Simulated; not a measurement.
Structure from Materials Project entry mp-634755 (possibly hypothetical), not relaxed further.

CSO: DFT, r2SCAN, PAW with the program's default frozen-core files, scalar-relativistic.

Command: `dft run input.yaml --threads 1 --pin off --max-ram 4096MiB --backend cpu --events-out ev --progress --plain --runs-dir out` The run took 99 s on 1 thread of Intel(R) Xeon(R) Platinum 8259CL CPU @ 2.50GHz (Skylake/Cascade Lake), on a shared host, peak memory 0.66 GiB.

```yaml
crystal:
  lattice:
    - [2.600716, -3.627861, 0.0]
    - [2.600716, 3.627861, 0.0]
    - [-0.93099, 0.0, 4.141623]
  atoms:
    - { symbol: C, position: [0.580387, 0.580387, 0.248345] }
    - { symbol: S, position: [0.311682, 0.311682, 0.998505] }
    - { symbol: O, position: [0.783742, 0.783742, 0.436429] }
kpoints:
  mp_grid: { grid: [7, 7, 7] }
  band_path:
    path:
      - [0.0, 0.0, 0.0]
      - [-0.5, 0.5, 0.0]
      - [-0.5, 0.5, 0.5]
      - [0.0, 0.0, 0.5]
      - [0.0, 0.0, 0.0]
      - [-0.5, 0.0, 0.5]
      - [0.0, 0.0, 0.0]
      - [-0.5, 0.0, 0.0]
    npoints: 14
scf:
  occupations: { method: fermi_dirac, width: 0.03 }
hamiltonian:
  xc: r2scan
  pseudopotentials: { kind: paw }
output:
  forces: true
  stress: true
  eigenvalues: true
  efg: { contact_densities: true }
  populations: true
  bader: true
  dos: { projected: true, de: 0.2, e_range: [-14, 8] }
  write_density: true
  write_potential: true
  elf: true
  volumetric_format: npy
```

Output:

```
Engine: dft
Pseudopotentials: kind: paw
Pseudopotential: C, paw, valence charge 4, recommended cutoff 500 eV (meta_gga)
Pseudopotential: S, paw, valence charge 6, recommended cutoff 500 eV (meta_gga)
Pseudopotential: O, paw, valence charge 6, recommended cutoff 500 eV (meta_gga)
Functional definition: r2SCAN
  parameter k0 = 0.174
  parameter k1 = 0.065
  parameter a1 = 4.9479
  exchange = r2scan_x(k0 = k0, k1 = k1, a1 = a1)
  correlation = r2scan_c
Crystal: 3 atoms, lattice volume = 78.153 Å³
Basis set: ecut = 500 eV, 1983 PW (Γ), exchange–correlation on 144×144×128 points (64 copies of the dense FFT grid, shifted against one another)
Bands: 12, of which v1, the nominal top of the filled ones, is band 8 counted from 1 (7 counted from 0)
Symmetry: 2 space group operations
Space group: Cm (ITA 8), of the structure as read, at distance tolerance 4.3e-5 Å
k-points: 100 of 343 (time reversal used)
Non-local potential: C, projectors of the file, l = 0: 2, l = 1: 2, l = 2: 1
Non-local potential: S, projectors of the file, l = 0: 2, l = 1: 2, l = 2: 2
Non-local potential: O, projectors of the file, l = 0: 2, l = 1: 2, l = 2: 1
PAW form: soft (Blöchl's): semilocal exchange-correlation on the pseudo side does not see the compensation charge
PAW frozen core: C, regenerated for the run's functional (the file was generated under x = pbe(κ = 0.804, μ = 0.2195149727645171), c = pbe(β = 0.06672455060314922))
PAW frozen core: S, regenerated for the run's functional (the file was generated under x = pbe(κ = 0.804, μ = 0.2195149727645171), c = pbe(β = 0.06672455060314922))
PAW frozen core: O, regenerated for the run's functional (the file was generated under x = pbe(κ = 0.804, μ = 0.2195149727645171), c = pbe(β = 0.06672455060314922))
PAW one-centre angular grid: C, 302 points (default); XC on 239 of its mesh's 2573 points in the sphere
PAW one-centre angular grid: S, 302 points (default); XC on 160 Gauss nodes
PAW one-centre angular grid: O, 302 points (default); XC on 160 Gauss nodes
Initial density: superposition of atomic densities (neutral atoms: chi_scale 0, normalization atom), corrected by the library's trained network
Initial wavefunctions: pseudopotential atomic-orbital guess
Functional: x = r2scan, c = r2scan; τ floored in thin density (d = 2e-4 eV/Å³)
SCF iter   1: F=—  HF=-1725.045127 eV  |F-HF|=—  |Δ(HF+E_count)|=         —  Δρ=9.90e-3  dr2=9.85e-2  dr2_τ=3.05e-1  ethr=1.77e-3  ⟨swp⟩=6.0  Hψ=8754  notcnv=0
preconditioner: auto → none  [insulator: Δε(μ)=5.433 eV  Ē_g=12.077 eV  σ=0.030 eV  W_gap=1.00  n_scr=12 (ndim 8)  ℏωp=15.7 eV  f_vac=0.229  D(μ)=0.00/eV (n_scr^D=0)  ε∞_Penn≈2.7]
SCF iter   2: F=—  HF=-1725.054112 eV  |F-HF|=—  |Δ(HF+E_count)|=   8.99e-3  Δρ=7.01e-3  dr2=4.09e-2  dr2_τ=8.52e-3  ethr=6.16e-4  ⟨swp⟩=2.9  Hψ=3293  notcnv=0
SCF iter   3: F=—  HF=-1725.043747 eV  |F-HF|=—  |Δ(HF+E_count)|=   1.04e-2  Δρ=2.15e-3  dr2=1.63e-3  dr2_τ=1.20e-4  ethr=2.56e-4  ⟨swp⟩=2.0  Hψ=2200  notcnv=0
SCF iter   4: F=—  HF=-1725.042481 eV  |F-HF|=—  |Δ(HF+E_count)|=   1.27e-3  Δρ=1.11e-3  dr2=1.08e-3  dr2_τ=9.44e-5  ethr=1.02e-5  ⟨swp⟩=2.4  Hψ=2319  notcnv=0
SCF iter   5: F=—  HF=-1725.042233 eV  |F-HF|=—  |Δ(HF+E_count)|=   2.48e-4  Δρ=2.84e-4  dr2=3.32e-5  dr2_τ=4.73e-6  ethr=6.77e-6  ⟨swp⟩=2.2  Hψ=2016  notcnv=0
SCF iter   6: F=—  HF=-1725.042225 eV  |F-HF|=—  |Δ(HF+E_count)|=   7.86e-6  Δρ=9.05e-5  dr2=3.18e-6  dr2_τ=3.13e-7  ethr=2.07e-7  ⟨swp⟩=2.2  Hψ=1810  notcnv=0
SCF iter   7: F=-1725.042225 eV  HF=-1725.042225 eV  |F-HF|=4.56e-8  |Δ(HF+E_count)|=   2.86e-7  Δρ=1.37e-5  dr2=9.89e-8  dr2_τ=5.11e-9  ethr=6.25e-10  ⟨swp⟩=8.0  Hψ=9468  notcnv=0
SCF 1 converged in 7 iterations: F = -1725.042225 eV  dr2 = 9.89e-8
  greatest PAW one-centre occupation: 0.890 electrons in one spin orbital (limit 2), on the O atom at site 2 (counted from 0), in its partial waves of l = 0
NSCF: frozen V_eff on 99 k-points
SCF converged after 7 iterations
Free energy (F): -1725.042225 eV
Harris-Foulkes:  -1725.042225 eV  (|F-HF|=4.56e-8)
Internal energy: -1725.042225 eV  (E = F + TS)
E sigma→0 (E₀):  -1725.042225 eV
Fermi energy:    0.441606 eV
--- Per-component energies (eV) ---
  E_band       = -149.279844
  E_kinetic    = 364.400500
  E_local      = -1056.914921  (includes V_loc(G=0)·N_el)
  E_nonlocal   = 104.154780
  E_hartree    = 365.809982
  E_xc         = -207.345326
  E_vxc        = -260.586550  (∫ρ·V_xc dr)
  E_paw        = -870.099504  (= ΣΔE_a)
  E_vpaw       = -48.459197  (= ΣTr[D̂ρ^β])
  E_aug_tail   = 0.001022  (compensation charges beyond the density's cutoff)
  E_vtau       = 16.507501  (kinetic-family band-sum trace: ∫τ·v_τ [+ j·A + Jᵃ·Aᵃ] dr)
  E_ewald      = -424.882276
  E_core_change = -0.166481  (= ΣΔE_core)
  E_smearing   = -0.000000  (= −TS)
  E_closure    = -0.000000  (closes the sum)
  Σ components = -1725.042225   (vs F -1725.042225, Δ=0.00e0)
--- Forces (eV/Å), atoms counted from 1 ---
  atom   1  C      1.13480169    -0.00000000     0.98147277
  atom   2  S      0.11643703     0.00000000     0.09927024
  atom   3  O     -1.25104135     0.00000000    -1.08057640
  max |Σ_I F_I| component: 1.97e-4 eV/Å
--- Stress (GPa, compression-positive) ---
       -2.455173       0.000000      -2.168180
        0.000000      -0.434514       0.000000
       -2.168180       0.000000      -2.095460
  P = ⅓ Tr σ = -1.6617 GPa (-16.617 kbar)
--- PAW observables at the nuclei: V_zz in 10²¹ V/m², potentials from the cell's mean, atoms counted from 1 ---
  atom   1  C  V_zz =    -3.798293   η = 0.0132   by run symmetry: allowed
            electrostatic potential = -403.540134 V   contact ρ = 867.460328 e/Å³
  atom   2  S  V_zz =   +16.425588   η = 0.0095   by run symmetry: allowed
            electrostatic potential = -1624.392029 V   contact ρ = 19740.889378 e/Å³
  atom   3  O  V_zz =    +4.391972   η = 0.0248   by run symmetry: allowed
            electrostatic potential = -612.576662 V   contact ρ = 2154.906819 e/Å³
--- Band table (eV; the first three rows and the last of 100) ---
  k-point 0: bands = ["-24.4908", "-16.2799", "-9.1051", "-6.5357", "-6.4624", "-6.4093", "-2.4231", "-2.3144", "3.1471", "3.1648", "3.9719", "6.7394"]
  k-point 1: bands = ["-24.4890", "-16.2782", "-9.0400", "-6.5873", "-6.5318", "-6.4403", "-2.4896", "-2.3060", "3.2078", "3.2498", "4.3173", "6.7432"]
  k-point 2: bands = ["-24.4849", "-16.2745", "-8.8712", "-6.8716", "-6.5228", "-6.5225", "-2.6302", "-2.2866", "3.3063", "3.5471", "5.1359", "6.7679"]
  k-point 99: bands = ["-24.4747", "-16.2262", "-8.7330", "-7.0047", "-6.7745", "-6.6982", "-2.7556", "-2.6722", "3.7710", "3.9354", "6.0710", "7.4143"]
--- Löwdin populations: 3 sites ---
  site symbol       q [e]
     0      C      3.6939
     1      S      5.8557
     2      O      6.2348
  spilling = 0.013477 (of n_electrons = 16.000000)
--- Bader charges: 3 sites ---
  site symbol  charge [e]  shift [e]
     0      C      0.5425     0.0086
     1      S      0.5990     0.0133
     2      O     -1.1414     0.0047
  estimated error of the sums over rays = 3.8e-4 e
```

populations.tsv:

```
# site	symbol	l	j	q
# orbitals = lowdin
# n_electrons = 16.000000
# spilling = 0.013477
0	C	0_2S	-	0.972091
0	C	1_2P	-	2.721762
1	S	0_3S	-	1.720717
1	S	1_3P	-	4.135019
2	O	0_2S	-	1.654542
2	O	1_2P	-	4.580243
```

bader_charges.tsv:

```
# site	symbol	x_ang	y_ang	z_ang	partial_charge_e	electrons	volume_ang3	relative_density_drop	shared_charge_e	partial_wave_shift_e
# quadrature_error_electrons = 3.8e-4
0	C	2.7876	0.0000	1.0286	0.54247	5.45753	12.62	-	0.54247	0.00862
1	S	0.6916	0.0000	4.1354	0.59898	15.40102	34.72	-	0.59898	0.01329
2	O	3.6703	0.0000	1.8075	-1.14145	9.14145	21.64	-	-1.14145	0.00468
```
